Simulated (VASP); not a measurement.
TaAl3 under changes of volume

One of the cells (16.066 Å³/atom); the others are scaled copies at fixed shape and fractional positions:

```
Ta Al
1.0
    -1.93332    1.93332    4.29838
     1.93332   -1.93332    4.29838
     1.93332    1.93332   -4.29838
Ta Al
1 3
Direct
  0.50000 0.50000 0.00000
  0.25000 0.75000 0.50000
  0.75000 0.25000 0.50000
  0.00000 0.00000 0.00000
```

```yaml
Program: VASP 6.6.1
Functional: PBEsol
Potentials_or_basis: VASP PAW PBE potentials, release 64 (Ta_pv, Al)
Cutoff: 520 eV
k_mesh: 10 × 10 × 10
Occupations: fermi-dirac, width 0.05 eV
Spin: no spin polarisation
```

| volume (Å³/atom) | energy over the lowest point (meV/atom) | pressure (GPa) |
| --- | --- | --- |
| 14.806 | 18.34 | 8.1 |
| 15.121 | ? | ? |
| 15.436 | 0.00 | 1.5 |
| 16.066 | 4.99 | -3.9 |
| 16.381 | 14.86 | -6.2 |
| 16.696 | 29.02 | -8.2 |

**Question.** What does the run at 15.121 Å³/atom give?

**Answer.** Energy over the lowest point 5.95 meV/atom; pressure 4.6 GPa.

Worked out: A Birch-Murnaghan fit of order 3 (a polynomial in V^(-2/3)) to the other rows has its minimum at 15.60 Å³/atom with B0 = V·E''(V) = 139 GPa and B' = 4.0 at fixed shape and positions, which overstates the stiffness. It gives 5.95 meV/atom at 15.121 Å³/atom, against the run's 5.95, and -dE/dV = 4.6 GPa, against 4.6.

Energies are extrapolated to zero smearing.

Caveats: the PAW data sets were made with another functional, which shifts forces and pressure a little.

Cost: 6 timed runs behind this (PBEsol equation of state; inputs of 4 atoms) needed 69 to 78 s of wall time each (median 72 s), on one MPI rank of Intel Xeon 6975P-C (Granite Rapids). Launch command: `mpirun -np 1 vasp_std > vasp.out`. The hosts were shared, so the times are rough.
